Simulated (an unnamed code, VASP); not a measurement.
Given: the input of a run of the unnamed code on AlCu3.

The input input.yaml:

```yaml
crystal:
  lattice:
    - [0.0, 2.907137446, 2.907137446]
    - [2.907137446, 0.0, 2.907137446]
    - [2.907137446, 2.907137446, 0.0]
  atoms:
    - { symbol: Cu, position: [0.75, 0.75, 0.75] }
    - { symbol: Cu, position: [0.25, 0.25, 0.25] }
    - { symbol: Cu, position: [0.5, 0.5, 0.5] }
    - { symbol: Al, position: [0.0, 0.0, 0.0] }
hamiltonian:
  xc: pbe
  pseudopotentials: { kind: paw }
kpoints:
  mp_grid: { grid: [8, 8, 8] }
scf:
  occupations: { method: fermi_dirac, width: 0.05 }
output:
  forces: true
  stress: true
  eigenvalues: true
```

Potentials or basis: unnamed-code PAW.

Command:

```bash
$ dft run input.yaml --threads 2 --pin off --max-ram 5120MiB --backend cpu --events-out ev --progress --plain --runs-dir out
```

Q: Translate it to VASP 6.6.1. Potentials there: VASP PAW PBE potentials, release 64 (Cu, Al).

A: As run (the cutoff follows the program's own potentials):

INCAR

```
PREC = Accurate
ENCUT = 520
EDIFF = 1E-7
ISMEAR = -1
SIGMA = 0.05
LREAL = F
LASPH = T
NELM = 60
ALGO = Normal
ISIF = 2
LWAVE = F
LCHARG = F
GGA = PE
NBANDS = 26
```

Contents of KPOINTS:

```
Automatic mesh
0
Gamma
  8 8 8
```

POSCAR

```
AlCu3
1.0
    0.0000000000      2.9071374460      2.9071374460
    2.9071374460      0.0000000000      2.9071374460
    2.9071374460      2.9071374460      0.0000000000
Cu Al
3 1
Direct
    0.7500000000      0.7500000000      0.7500000000
    0.2500000000      0.2500000000      0.2500000000
    0.5000000000      0.5000000000      0.5000000000
    0.0000000000      0.0000000000      0.0000000000
```

Potentials or basis: VASP PAW PBE potentials, release 64 (Cu, Al).

Launch:

```sh
$ cat potpaw_PBE.64/Cu/POTCAR potpaw_PBE.64/Al/POTCAR > POTCAR
$ mpirun -np 1 vasp_std > vasp.out
```

Both were run:

|  | VASP | unnamed code | unnamed code less VASP |
| --- | --- | --- | --- |
| gap on the k mesh at the Fermi level (eV) | none | none | - |
| pressure (GPa) | 3.6 | 2.8 | -0.78 |

A gap of «none» marks a metal or a gap that the smearing closes. The two sets of potentials don't hold the same shells in valence.

Run times:

- unnamed code: 1.1 s of wall time on 2 threads of an Arm Neoverse V2, started by `dft run input.yaml --threads 2 --pin off --max-ram 5120MiB --backend cpu --events-out ev --progress --plain --runs-dir out`.

Each run was timed once on a shared host, so it is rough. A run may also have computed things that aren't shown. The unnamed code was a development build.
